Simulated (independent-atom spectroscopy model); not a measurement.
**K₂SnCl₆: neutron scattering length density**

Material: K₂SnCl₆, density 2.754 g/cm³ (from a cell in the Crystallography Open Database). Computed from tabulated neutron scattering lengths and cross sections; absorption goes as the wavelength, and magnetic scattering is left out.

Wavelength 2.36 Å.

- Scattering length density: 2.88 × 10⁻⁶ Å⁻²
- Critical q: 0.0120 Å⁻¹
- Absorption coefficient: 1.09 cm⁻¹
- Incoherent coefficient: 0.131 cm⁻¹
- N × coherent cross section (no crystal structure): 0.313 cm⁻¹
- 1/e length, absorption and incoherent: 8.16 mm
- X-ray scattering length density at Cu Kα (rₑNΣf₁, Henke): 22.0 × 10⁻⁶ Å⁻²
